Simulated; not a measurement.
# NbW (Cmmm): further runs

Runs on NbW. Level: PBEsol. Tasks: band structure.

All numbers are computed with an electronic-structure code; they aren't measurements. Logs are shortened: lines on timing, memory, paths and dates and some standing lists are left out, and cuts for length are marked.

## (1) Starting point

The structure is orthorhombic, space group Cmmm (No. 65). The conventional cell has a = 3.235 Å, b = 4.547 Å, c = 4.598 Å, α = 90.00°, β = 90.00°, γ = 90.00°. W (site symmetry mmm) is surrounded by 4 W at 2.79 Å and 4 Nb at 2.81 Å. Nb (site symmetry mmm) is surrounded by 4 Nb at 2.79 Å and 4 W at 2.81 Å.

The cell comes from a database or a generator and needn't be the stable form of this composition.

## (2) Band structure, PBEsol

File input.yaml:

```yaml
crystal:
  lattice:
    - [1.61742925, -2.2736268592, 0.0]
    - [1.61742925, 2.2736268592, 0.0]
    - [0.0, 0.0, 4.5984946638]
  atoms:
    - { symbol: W, position: [0.5, 0.5, 0.5] }
    - { symbol: Nb, position: [0.0, 0.0, 0.0] }
kpoints:
  mp_grid: { grid: [10, 10, 6] }
  band_path:
    path:
      - [0.0, 0.0, 0.0]
      - [0.3765179691, 0.3765179691, 0.0]
      - [0.0, 0.5, 0.0]
      - [0.0, 0.5, 0.5]
      - [0.3765179691, 0.3765179691, 0.5]
      - [0.0, 0.0, 0.5]
      - [0.0, 0.0, 0.0]
      - [-0.5, 0.5, 0.0]
    npoints: 10
scf:
  occupations: { method: fermi_dirac, width: 0.05 }
hamiltonian:
  xc: pbesol
  pseudopotentials: { kind: all_electron, lapw: { basis_error: 0.001 } }
output:
  forces: true
  stress: true
  eigenvalues: true
```

Potentials or basis: all-electron LAPW, scalar-relativistic.

Run with:

```sh
$ dft run input.yaml --threads 1 --pin off --max-ram 3072MiB --backend cpu --events-out ev --progress --plain --runs-dir out
```

Standard output:

```text
Warning: RAYON_NUM_THREADS=1 ignored (pool sized by the plan → 1); use --threads N
LAPW: plane waves up to 8.462 Å⁻¹, error target 1.0e-3 eV per atom; small_component_spin mean_spin; Nb in spheres of 1.395 Å, 29 of its electrons in bands, Dirac shells []; W in spheres of 1.395 Å, 38 of its electrons in bands, Dirac shells [] (how accurate: hamiltonian.pseudopotentials.lapw.basis_error, Limitations)
Engine: dft, x86_64-unknown-linux-gnu
Pseudopotentials: kind: all_electron
Pseudopotential: W, LAPW, valence charge 38, lapw/all_electron/scalar/gaussian/W, Koelling and Harmon's equation, gaussian nucleus
Pseudopotential: Nb, LAPW, valence charge 29, lapw/all_electron/scalar/gaussian/Nb, Koelling and Harmon's equation, gaussian nucleus
Functional definition: PBEsol
  exchange = pbesol_x
  correlation = pbesol_c
Crystal: 2 atoms, lattice volume = 33.821 Å³
Basis set: ecut = 272.80185245332063 eV, 355 PW (Γ), exchange–correlation at level 2
Bands: 41, of which v1, the nominal top of the filled ones, is band 34 counted from 1 (33 counted from 0)
Symmetry: 8 space group operations
Space group: Cmmm (ITA 65), of the structure as read, at distance tolerance 3.2e-5 Å
k-points: 124 of 600
Non-local potential: W, projectors of the file, none
Non-local potential: Nb, projectors of the file, none
Initial density: superposition of atomic densities (chi_scale 0.1, normalization cell, long waves kept (reshape's long-wave potential 0.00 eV rms))
Initial wavefunctions: plane waves of lowest kinetic energy (no species holds an atomic orbital)
Functional: x = pbesol(κ = 0.804, μ = 0.12345679012345678), c = pbesol(β = 0.046)
iter 1 solved again at ethr=2.54e-3 eV; its pass at ethr=1.00e-1 eV (dr2=1.70e0 eV) is discarded
SCF iter   1: F=—  HF=-542963.875359 eV  |F-HF|=—  |Δ(HF+E_count)|=         —  Δρ=5.13e-2  dr2=1.70e0  ethr=2.54e-3  ⟨swp⟩=2.0  Hψ=31186  notcnv=0
preconditioner: auto → Kerker (q_TF=auto, 3.058 Å⁻¹)  [metal: Δε(μ)=0.011 eV  Ē_g=26.768 eV  σ=0.050 eV  W_gap=0.05  n_scr=18 (ndim 8)  ℏωp=38.8 eV  f_vac=0.000  D(μ)=2.46/eV (n_scr^D=30)]
SCF iter   2: F=—  HF=-542963.051656 eV  |F-HF|=—  |Δ(HF+E_count)|=   8.24e-1  Δρ=2.09e-2  dr2=1.78e-1  ethr=2.54e-3  ⟨swp⟩=2.0  Hψ=15625  notcnv=0
SCF iter   3: F=—  HF=-542962.994492 eV  |F-HF|=—  |Δ(HF+E_count)|=   5.72e-2  Δρ=1.54e-2  dr2=1.16e-1  ethr=2.65e-4  ⟨swp⟩=2.0  Hψ=15931  notcnv=0
SCF iter   4: F=—  HF=-542962.980882 eV  |F-HF|=—  |Δ(HF+E_count)|=         —  Δρ=9.16e-3  dr2=2.88e-2  ethr=1.74e-4  ⟨swp⟩=2.0  Hψ=13868  notcnv=0
the basis was enlarged: its passes take 498.6 KiB over the memory plan, 1 of 1 planned eigensolver slots
SCF iter   5: F=—  HF=-542962.975172 eV  |F-HF|=—  |Δ(HF+E_count)|=   5.71e-3  Δρ=4.73e-3  dr2=1.09e-2  ethr=4.30e-5  ⟨swp⟩=2.0  Hψ=15057  notcnv=0
SCF iter   6: F=—  HF=-542962.974165 eV  |F-HF|=—  |Δ(HF+E_count)|=   1.01e-3  Δρ=1.73e-3  dr2=1.42e-3  ethr=1.63e-5  ⟨swp⟩=2.0  Hψ=14856  notcnv=0
SCF iter   7: F=—  HF=-542962.974229 eV  |F-HF|=—  |Δ(HF+E_count)|=   6.44e-5  Δρ=5.96e-4  dr2=2.22e-4  ethr=2.12e-6  ⟨swp⟩=2.0  Hψ=15091  notcnv=0
iter 8 solved again at ethr=1.32e-8 eV; its pass at ethr=3.31e-7 eV (dr2=8.82e-6 eV) is discarded
SCF iter   8: F=—  HF=-542962.974198 eV  |F-HF|=—  |Δ(HF+E_count)|=   3.15e-5  Δρ=1.92e-4  dr2=8.81e-6  ethr=1.32e-8  ⟨swp⟩=2.0  Hψ=25470  notcnv=0
SCF iter   9: F=—  HF=-542962.974198 eV  |F-HF|=—  |Δ(HF+E_count)|=   7.88e-7  Δρ=3.37e-5  dr2=1.06e-6  ethr=1.32e-8  ⟨swp⟩=2.0  Hψ=15091  notcnv=0
SCF iter  10: F=-542962.974198 eV  HF=-542962.974198 eV  |F-HF|=2.33e-8  |Δ(HF+E_count)|=   1.47e-7  Δρ=8.68e-6  dr2=3.05e-8  ethr=1.58e-9  ⟨swp⟩=2.0  Hψ=15091  notcnv=0
SCF 1 converged in 10 iterations: F = -542962.974198 eV  dr2 = 3.05e-8
NSCF: frozen V_eff on 71 k-points
SCF converged after 10 iterations
Free energy (F): -542962.974198 eV
Harris-Foulkes:  -542962.974198 eV  (|F-HF|=2.33e-8)
Internal energy: -542962.961151 eV  (E = F + TS)
E sigma→0 (E₀):  -542962.967675 eV
Entropy (-TS):   -0.013047 eV (-6.523 meV/atom)
Fermi energy:    23.774738 eV
--- Per-component energies (eV) ---
  E_band       = -5771.190818
  E_kinetic    = 599165.386970
  E_xc         = -11886.078773
  E_electrostatic = -1130242.269349  (all electrons and nuclei)
  E_smearing   = -0.013047  (= −TS)
  E_closure    = 0.000000  (closes the sum)
  E_atoms      = -542939.716474  (free atoms, spherical and without spin; not in F)
  Σ components = -542962.974198   (vs F -542962.974198, Δ=0.00e0)
  Basis errors (estimates in eV, not in F): energy 1.8e-4 per atom: plane waves 1.4e-4 (7.3e-5 summed), levels above the bands 3.0e-82, relativity 3.3e-8, radial functions 4.4e-5, core shells 1.4e-6; eigenvalues (radial functions only) 1.7e-6; not estimated: angular momenta, meshes, grids; target (lapw.basis_error) 1.0e-3; muffin-tin radii Nb 1.395 Å, W 1.395 Å
--- Forces (eV/Å), atoms counted from 1 ---
  atom   1  W      0.00000000     0.00000000     0.00000000
  atom   2  Nb     0.00000000     0.00000000     0.00000000
  max |Σ_I F_I| component: 0.00e0 eV/Å
--- Stress (GPa, compression-positive) ---
       -7.010709       0.000000       0.000000
        0.000000      -6.521236       0.000000
        0.000000       0.000000      -6.648679
  P = ⅓ Tr σ = -6.7269 GPa (-67.269 kbar)
--- Band table (eV; the first three rows and the last of 124) ---
  k-point 0: bands = ["-318.2234", "-318.2228", "-318.2207", "-208.4775", "-208.4699", "-208.4412", "-208.4390", "-208.4379", "-168.0947", "-168.0907", "-168.0719", "-168.0719", "-168.0714", "-49.5588", "-30.2975", "-13.8842", "-13.4955", "-13.2909", "-6.4021", "-5.8568", "-5.6157", "-3.8257", "-3.8215", "-3.8195", "-3.8117", "-3.8101", "-3.8056", "-3.7602", "16.1955", "19.3529", "21.4513", "23.7042", "23.7304", "23.7908", "25.5914", "26.6208", "26.7658", "27.2508", "27.9106", "30.3586", "35.6431"]
  k-point 1: bands = ["-318.2234", "-318.2228", "-318.2207", "-208.4775", "-208.4699", "-208.4412", "-208.4390", "-208.4379", "-168.0947", "-168.0907", "-168.0719", "-168.0719", "-168.0714", "-49.5588", "-30.2982", "-13.8734", "-13.4949", "-13.2909", "-6.4264", "-5.8588", "-5.6156", "-3.8258", "-3.8218", "-3.8198", "-3.8117", "-3.8102", "-3.8056", "-3.7607", "16.4739", "19.4361", "21.5549", "23.5347", "23.6669", "24.0808", "24.8087", "26.4779", "26.7602", "27.1853", "27.8011", "29.6009", "36.1673"]
  k-point 2: bands = ["-318.2234", "-318.2228", "-318.2207", "-208.4775", "-208.4699", "-208.4412", "-208.4390", "-208.4379", "-168.0947", "-168.0907", "-168.0719", "-168.0719", "-168.0714", "-49.5588", "-30.2994", "-13.8516", "-13.4935", "-13.2908", "-6.4750", "-5.8628", "-5.6154", "-3.8259", "-3.8223", "-3.8206", "-3.8117", "-3.8105", "-3.8056", "-3.7617", "17.1690", "19.5504", "21.8309", "23.1314", "23.3242", "23.6730", "24.9195", "26.1534", "26.7571", "26.9566", "27.5881", "28.0018", "37.3261"]
  k-point 123: bands = ["-318.2234", "-318.2228", "-318.2207", "-208.4775", "-208.4699", "-208.4412", "-208.4390", "-208.4379", "-168.0947", "-168.0907", "-168.0719", "-168.0719", "-168.0713", "-49.4650", "-30.0186", "-14.2175", "-13.8826", "-13.6792", "-7.0343", "-6.4514", "-6.2059", "-3.8322", "-3.8303", "-3.8284", "-3.7973", "-3.7964", "-3.7916", "-3.7913", "20.0319", "20.6316", "21.3158", "21.5448", "23.9231", "24.4928", "24.5953", "25.5952", "29.7310", "30.3523", "31.2773", "32.3854", "33.9617"]
```

Wall time 2 min (1 thread of Intel Xeon at 2.50GHz (Skylake/Cascade Lake), shared host); peak memory 0.63 GiB.

Results:

| Property | Result |
| --- | --- |
| Free energy | -542962.9742 eV |
| Pressure | -6.7 GPa |
| Band gap along the path | none (metal or under the smearing width) |

Levels at the corners of the path, in eV from the Fermi level:
| point | band 31 | band 32 | band 33 | band 34 | band 35 | band 36 |
| --- | --- | --- | --- | --- | --- | --- |
| Γ | -2.32 | -0.07 | -0.04 | 0.02 | 1.82 | 2.85 |
| X | -3.27 | -2.26 | 0.21 | 2.88 | 3.09 | 3.46 |
| S | -2.12 | -1.82 | -0.96 | -0.84 | 2.45 | 3.16 |
| R | -2.41 | -2.02 | 1.50 | 2.29 | 3.01 | 3.01 |
| A | -2.11 | -2.03 | -1.91 | -1.79 | 3.49 | 3.49 |
| Z | -1.72 | -0.93 | -0.88 | -0.42 | 2.18 | 2.29 |
| Γ | -2.32 | -0.07 | -0.04 | 0.02 | 1.82 | 2.85 |
| Y | -4.32 | -2.22 | 1.93 | 3.02 | 3.85 | 5.66 |

Caveat: spin-orbit coupling is left out, which moves the levels of the heavy elements.

## (3) Band structure, PBEsol

Changes to input.yaml since step 2:

```diff
@@ -25,3 +25,6 @@
   xc: pbesol
-  pseudopotentials: { kind: all_electron, lapw: { basis_error: 0.001 } }
+  pseudopotentials:
+    kind: all_electron
+    lapw: { basis_error: 0.001 }
+    relativity: none
 output:
```

Potentials or basis: all-electron LAPW, non-relativistic.

Run with:

```sh
$ dft run input.yaml --threads 1 --pin off --max-ram 3072MiB --backend cpu --events-out ev --progress --plain --runs-dir out
```

Wall time 2.1 min (1 thread of Intel Xeon at 2.50GHz (Skylake/Cascade Lake), shared host); peak memory 0.63 GiB.

The run converged. Its results:

- Free energy: -518131.3459 eV
- Pressure: 0.6 GPa
- Band gap along the path: none (metal or under the smearing width)

Stress tensor (GPa, compression positive):
```
 0.50  0.00  0.00
 0.00  1.71  0.00
 0.00  0.00 -0.30
```

Levels at the corners of the path, in eV from the Fermi level:
```tsv
point	band 35	band 36	band 37	band 38	band 39	band 40
Γ	-0.45	-0.43	-0.40	2.34	2.42	2.45
X	-2.53	0.45	2.62	2.79	3.01	3.44
S	-1.83	-0.93	-0.55	1.89	2.83	3.10
R	-2.31	2.37	2.50	2.64	2.69	3.41
A	-2.07	-1.94	-1.88	3.12	3.13	3.56
Z	-1.20	-0.96	-0.37	1.65	1.72	2.39
Γ	-0.45	-0.43	-0.40	2.34	2.42	2.45
Y	-2.57	2.61	2.68	3.35	5.11	5.12
```

Caveat: relativity is left out, which matters for the heavier elements; spin-orbit coupling is left out, which moves the levels of the heavy elements.

## (4) Band structure, PBEsol

Changes to input.yaml since step 3:

```diff
@@ -25,6 +25,3 @@
   xc: pbesol
-  pseudopotentials:
-    kind: all_electron
-    lapw: { basis_error: 0.001 }
-    relativity: none
+  pseudopotentials: { kind: all_electron, datasets: crystal }
 output:
```

Potentials or basis: all-electron PAW datasets made for the crystal.

Run with:

```sh
$ dft run input.yaml --threads 1 --pin off --max-ram 3072MiB --backend cpu --events-out ev --progress --plain --runs-dir out
```

Wall time 1.9 min (1 thread of Intel Xeon at 2.50GHz (Skylake/Cascade Lake), shared host); peak memory 0.91 GiB.

Results (log left out):

```
Free energy             : -542962.9743 eV
Pressure                : -6.7 GPa
Band gap along the path : none (metal or under the smearing width)
```

Stress tensor (GPa, compression positive):
```
-7.01  0.00  0.00
 0.00 -6.52  0.00
 0.00  0.00 -6.65
```

Levels at the corners of the path, in eV from the Fermi level:
```
point  band 18  band 19  band 20  band 21  band 22  band 23
    Γ    -2.32    -0.07    -0.04     0.02     1.82     2.85
    X    -3.27    -2.26     0.21     2.88     3.09     3.46
    S    -2.12    -1.82    -0.96    -0.84     2.45     3.16
    R    -2.41    -2.02     1.50     2.29     3.01     3.01
    A    -2.11    -2.03    -1.91    -1.79     3.49     3.49
    Z    -1.72    -0.93    -0.88    -0.42     2.18     2.29
    Γ    -2.32    -0.07    -0.04     0.02     1.82     2.85
    Y    -4.32    -2.22     1.93     3.02     3.85     5.66
```

Caveat: spin-orbit coupling is left out, which moves the levels of the heavy elements.

## (5) Band structure, PBEsol

Changes to input.yaml since step 4:

```diff
@@ -25,3 +25,6 @@
   xc: pbesol
-  pseudopotentials: { kind: all_electron, datasets: crystal }
+  pseudopotentials:
+    kind: all_electron
+    lapw: { basis_error: 0.001 }
+    dirac_shells: { Nb: ["3p", "3d"], W: ["4p", "4d"] }
 output:
```

Potentials or basis: all-electron LAPW, inner shells corrected to Dirac's equation.

Run with:

```sh
$ dft run input.yaml --threads 1 --pin off --max-ram 3072MiB --backend cpu --events-out ev --progress --plain --runs-dir out
```

Wall time 1.9 min (1 thread of Intel Xeon at 2.50GHz (Skylake/Cascade Lake), shared host); peak memory 0.64 GiB.

Results (log left out):

```yaml
Free_energy: -543608.6394 eV
Pressure: -6.7 GPa
Band_gap_along_the_path: none (metal or under the smearing width)
```

Stress tensor (GPa, compression positive):
```
-6.96  0.00  0.00
 0.00 -6.47  0.00
 0.00  0.00 -6.61
```

Levels at the corners of the path, in eV from the Fermi level:
```csv
point,band 30,band 31,band 32,band 33,band 34,band 35,band 36,band 37
Γ,-4.42,-2.33,-0.07,-0.05,0.01,1.82,2.85,2.99
X,-3.55,-3.27,-2.26,0.21,2.88,3.09,3.46,3.95
S,-2.70,-2.12,-1.82,-0.96,-0.84,2.44,3.16,3.50
R,-4.29,-2.41,-2.02,1.50,2.29,3.00,3.01,3.84
A,-2.17,-2.11,-2.03,-1.91,-1.79,3.49,3.49,3.87
Z,-4.27,-1.72,-0.93,-0.88,-0.42,2.18,2.29,2.87
Γ,-4.42,-2.33,-0.07,-0.05,0.01,1.82,2.85,2.99
Y,-4.40,-4.32,-2.22,1.93,3.02,3.85,5.66,5.76
```

Caveat: spin-orbit coupling is left out, which moves the levels of the heavy elements.

## (6) Band structure, PBEsol

Changes to input.yaml since step 5:

```diff
@@ -9,3 +9,3 @@
 kpoints:
-  mp_grid: { grid: [10, 10, 6] }
+  mp_grid: { grid: [8, 8, 4] }
   band_path:
@@ -20,3 +20,3 @@
       - [-0.5, 0.5, 0.0]
-    npoints: 10
+    npoints: 12
 scf:
@@ -25,6 +25,3 @@
   xc: pbesol
-  pseudopotentials:
-    kind: all_electron
-    lapw: { basis_error: 0.001 }
-    dirac_shells: { Nb: ["3p", "3d"], W: ["4p", "4d"] }
+  pseudopotentials: { kind: all_electron, lapw: { basis_error: 0.001 } }
 output:
```

Potentials or basis: all-electron LAPW, scalar-relativistic.

Run with:

```sh
$ dft run input.yaml --threads 1 --pin off --max-ram 3072MiB --backend cpu --events-out ev --progress --plain --runs-dir out
```

Wall time 74 s (1 thread of Intel Xeon at 2.50GHz (Skylake/Cascade Lake), shared host); peak memory 0.45 GiB.

Results (log left out):

```
Free energy             : -542962.9766 eV
Pressure                : -6.6 GPa
Band gap along the path : none (metal or under the smearing width)
```

Stress tensor (GPa, compression positive):
```
-7.63  0.00  0.00
 0.00 -5.97  0.00
 0.00  0.00 -6.09
```

Levels at the corners of the path, in eV from the Fermi level:
| point | band 32 | band 33 | band 34 | band 35 | band 36 | band 37 |
| --- | --- | --- | --- | --- | --- | --- |
| Γ | -0.24 | -0.20 | -0.13 | 1.67 | 2.69 | 2.84 |
| X | -2.41 | 0.05 | 2.74 | 2.92 | 3.31 | 3.79 |
| S | -1.97 | -1.11 | -0.99 | 2.30 | 3.01 | 3.35 |
| R | -2.17 | 1.35 | 2.13 | 2.85 | 2.86 | 3.69 |
| A | -2.17 | -2.06 | -1.93 | 3.33 | 3.34 | 3.73 |
| Z | -1.10 | -1.02 | -0.56 | 2.04 | 2.14 | 2.72 |
| Γ | -0.24 | -0.20 | -0.13 | 1.67 | 2.69 | 2.84 |
| Y | -2.36 | 1.77 | 2.88 | 3.70 | 5.51 | 5.60 |

Caveat: the k mesh is thin for a metal, which can move the energy by tens of meV per atom; spin-orbit coupling is left out, which moves the levels of the heavy elements.

## (7) The reference run

An earlier run on the cell as given: functional PBEsol; potentials or basis all-electron LAPW, scalar-relativistic; cutoff 273 eV (chosen from the basis error); basis error allowed 0.001 eV/atom; k mesh 10 × 10 × 6; occupations fermi-dirac, width 0.05 eV; no spin polarisation.

* Pressure: -6.7 GPa
* Band gap on the k mesh: none (metal or under the smearing width)

## (8) Summary

```csv
task,potentials or basis,k mesh,cutoff (eV),basis error allowed,pressure (GPa)
band structure,"all-electron LAPW, scalar-relativistic",10 × 10 × 6,273,0.001 eV/atom,-6.7
band structure,"all-electron LAPW, non-relativistic",10 × 10 × 6,268,0.001 eV/atom,0.6
band structure,all-electron PAW datasets made for the crystal,10 × 10 × 6,440,-,-6.7
band structure,"all-electron LAPW, inner shells corrected to Dirac's equation",10 × 10 × 6,273,0.001 eV/atom,-6.7
band structure,"all-electron LAPW, scalar-relativistic",8 × 8 × 4,273,0.001 eV/atom,-6.6
single point,"all-electron LAPW, scalar-relativistic",10 × 10 × 6,273,0.001 eV/atom,-6.7
```

Alike in all rows: level PBEsol; no spin polarisation; cell as given; smearing fermi-dirac 0.05 eV.

Caveats: spin-orbit coupling is left out, which moves the levels of the heavy elements (some runs); relativity is left out, which matters for the heavier elements (some runs); the k mesh is thin for a metal, which can move the energy by tens of meV per atom (some runs).

Compare energies only between runs with the same functional and basis.
